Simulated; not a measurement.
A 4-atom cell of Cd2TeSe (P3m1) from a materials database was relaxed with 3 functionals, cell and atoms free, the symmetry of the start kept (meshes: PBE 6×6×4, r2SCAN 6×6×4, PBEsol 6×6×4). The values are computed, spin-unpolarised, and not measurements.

The PBEsol result:
```
Cd Te Se
1.0
     4.44462    0.00000    0.00000
    -2.22231    3.84915    0.00000
     0.00000    0.00000    7.27024
Cd Te Se
2 1 1
Direct
  0.66667 0.33333 0.48362
  0.00000 0.00000 0.01500
  0.00000 0.00000 0.62794
  0.66667 0.33333 0.12145
```

Space group P3m1 (No. 156), trigonal; conventional cell a = 4.445 Å, c = 7.270 Å, 31.09 Å³ an atom. Around Cd lie 1 Se at 2.63 Å and 3 Te at 2.77 Å; around Cd lie 3 Se at 2.68 Å and 1 Te at 2.81 Å; around Te lie 4 Cd at 2.77–2.81 Å; around Se lie 4 Cd at 2.63–2.68 Å.

(1) Order the functionals by the relaxed volume, smallest first.
A. r2SCAN
B. PBEsol
C. PBE

(2) How does the cell change with r2SCAN?

(3) How does the cell change with PBE?

(4) Held at the r2SCAN cell, what mean stress does PBE find, and does its sign point to its own minimum?

Results:

(1) B (31.09 Å³/atom), A (32.00 Å³/atom), C (32.97 Å³/atom).

(2) a = 4.487 Å, c = 7.339 Å; the volume differs by +2.9 % from PBEsol's. Cd is surrounded by 1 Se at 2.66 Å and 3 Te at 2.80 Å; Cd is surrounded by 3 Se at 2.71 Å and 1 Te at 2.84 Å; Te is surrounded by 4 Cd at 2.80–2.84 Å (further sites aren't listed).

(3) a = 4.532 Å, c = 7.414 Å; the volume differs by +6.0 % from PBEsol's. Cd has 1 Se at 2.68 Å and 3 Te at 2.82 Å; Cd has 3 Se at 2.74 Å and 1 Te at 2.87 Å; Te has 4 Cd at 2.82–2.87 Å (further sites aren't listed).

(4) Yes. PBE +1.22 GPa, and its relaxed volume is +3.0 % from r2SCAN's. Compression counts positive, so a positive stress asks for a larger cell.

Wall time of the runs with 4 atoms in the input: PBE band structure, 14 s; PBE relaxation, 23 s; PBEsol relaxation, 23 s; r2SCAN relaxation, 52 s. They ran on 2 threads of Arm Neoverse V1 or Arm Neoverse V2. Launch command: `dft run input.yaml --threads 2 --pin off --max-ram 2211MiB --backend cpu --events-out ev --progress --plain --runs-dir out`. Each time covers all that its run computed. The hosts were shared, and the program was a development build.
